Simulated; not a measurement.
# SrCd2Sb2: the cell at several levels of theory

One table from this session's results is given with a row withheld; the runs are named, their logs left out.

Code: an electronic-structure code. PAW datasets, plane waves, zero pressure. No spin polarisation and no zero-point or thermal motion.

## The system as given

The symmetry is P-3m1 (No. 164, trigonal); a = 4.709 Å, c = 7.822 Å in the conventional setting, 30.04 Å³ an atom. Near Sr stand 6 Sb at 3.35 Å; near Cd stand 4 Sb at 2.87–2.97 Å; near Sb stand 4 Cd at 2.87–2.97 Å and 3 Sr at 3.35 Å.

Structure file:

```cif
data_structure
_symmetry_space_group_name_H-M 'P-3m1'
_symmetry_Int_Tables_number 164
_cell_length_a 4.7090
_cell_length_b 4.7090
_cell_length_c 7.8220
_cell_angle_alpha 90.000
_cell_angle_beta 90.000
_cell_angle_gamma 120.000
_cell_volume 150.21
loop_
_atom_site_label
_atom_site_type_symbol
_atom_site_symmetry_multiplicity
_atom_site_Wyckoff_symbol
_atom_site_fract_x
_atom_site_fract_y
_atom_site_fract_z
_atom_site_occupancy
Sr1 Sr 1 a 0.00000 0.00000 0.00000 1
Cd1 Cd 2 d 0.33333 0.66667 0.63080 1
Sb1 Sb 2 d 0.33333 0.66667 0.25080 1
```

Set-up of the first run:

input.yaml reads:

```yaml
crystal:
  lattice:
    - [4.709, 0.0, 0.0]
    - [-2.3545, 4.0781136264, 0.0]
    - [0.0, 0.0, 7.822]
  atoms:
    - { symbol: Sr, position: [0.0, 0.0, 0.0] }
    - { symbol: Cd, position: [0.3333333333, 0.6666666667, 0.6308] }
    - { symbol: Cd, position: [0.6666666667, 0.3333333333, 0.3692] }
    - { symbol: Sb, position: [0.3333333333, 0.6666666667, 0.2508] }
    - { symbol: Sb, position: [0.6666666667, 0.3333333333, 0.7492] }
kpoints:
  mp_grid: { grid: [6, 6, 4] }
hamiltonian:
  xc: pbe
scf:
  occupations: { method: fermi_dirac, width: 0.02 }
relax:
  f_tol: 0.005
  cell: {}
output:
  write_density: true
  write_potential: true
  elf: true
  volumetric_format: npy
```

Steps of the session up to this table: PBE: cell and atoms; Relaxation with r2SCAN; Relaxation with PBEsol; Relaxation with LDA.

One of the session's tables, all rows but one given; the rest of the session is left out.

| level | a (Å) | c (Å) | volume (Å³/atom) |
| --- | --- | --- | --- |
| PBE | ? | ? | ? |
| r2SCAN | 4.752 | 7.876 | 30.797 |
| PBEsol | 4.709 | 7.709 | 29.613 |
| LDA | 4.652 | 7.598 | 28.481 |

Estimate the missing values for PBE.

As computed: a (Å): 4.800; c (Å): 7.873; volume (Å³/atom): 31.417. In the column «a (Å)» it is the highest.

In words: From the start to the first minimum the volume moved by +4.6 %. The volume runs from LDA (least) to PBE (most), a spread of 10.3 %, or 3.3 % in length if all axes shared it alike.

Limits of these values: Warnings in the runs' records: band table not solved further.
